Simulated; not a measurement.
LaSbTe:

```
CELL_PARAMETERS angstrom
4.40987 0.00000 0.00000
0.00000 4.40987 0.00000
0.00000 0.00000 9.73998
ATOMIC_POSITIONS crystal
La 0.50000 0.00000 0.27768
La 0.00000 0.50000 0.72232
Te 0.50000 0.00000 0.62747
Te 0.00000 0.50000 0.37253
Sb 0.50000 0.50000 0.00000
Sb 0.00000 0.00000 0.00000
```

The cell is a database's computed one.

```yaml
Program: an electronic-structure code
Task: single point
Functional: PBEsol
Potentials_or_basis: built-in PAW
Cutoff: "420 eV (not typed: the program's choice for these potentials)"
k_mesh: 6 × 6 × 3
Occupations: fermi-dirac, width 0.05 eV
Spin: no spin polarisation
```

On this cell: pressure -2.7 GPa; largest force 0.024 eV/Å; band gap on the k mesh none (metal or under the smearing width).

The same run follows on a disturbed copy (atoms moved at random, drawn with an rms of 0.05 Å):

```
La Te Sb
1.0
     4.40987    0.00000    0.00000
     0.00000    4.40987    0.00000
     0.00000    0.00000    9.73998
La Te Sb
2 2 2
Direct
  0.50207 0.99083 0.27820
  0.99779 0.48798 0.72105
  0.50356 0.01215 0.62787
  0.00152 0.49410 0.36655
  0.50789 0.50445 0.99440
  0.00928 0.99507 0.99985
```

Task: What changes?

Result: The energy (extrapolated to zero smearing) moves by +6.1 meV/atom; pressure -2.6 GPa; largest force 0.456 eV/Å; band gap on the k mesh none (metal or under the smearing width).

Forces on the atoms (eV/Å):
```
La   0.020  0.111 -0.188
La   0.142  0.416 -0.006
Te  -0.095 -0.438 -0.086
Te   0.015 -0.019  0.155
Sb  -0.048 -0.049  0.149
Sb  -0.033 -0.021 -0.025
```

Stress tensor (GPa, compression positive):
```
-2.28  0.04  0.03
 0.04 -2.33  0.18
 0.03  0.18 -3.10
```

Caveats: the PAW data sets come from PBE, with cores solved anew for the run's functional, which leaves a small shift of forces and pressure.

Of two timed runs behind this (PBEsol single point; inputs of 6 atoms), the shorter needed 11 s of wall time and the longer 46 s, on one thread of Intel Xeon at 2.3 GHz. Launch command: `dft run input.yaml --threads 1 --pin off --max-ram 3584MiB --backend cpu --events-out ev --progress --plain --runs-dir out`. The hosts were shared, so the times are rough. The program was a development build.
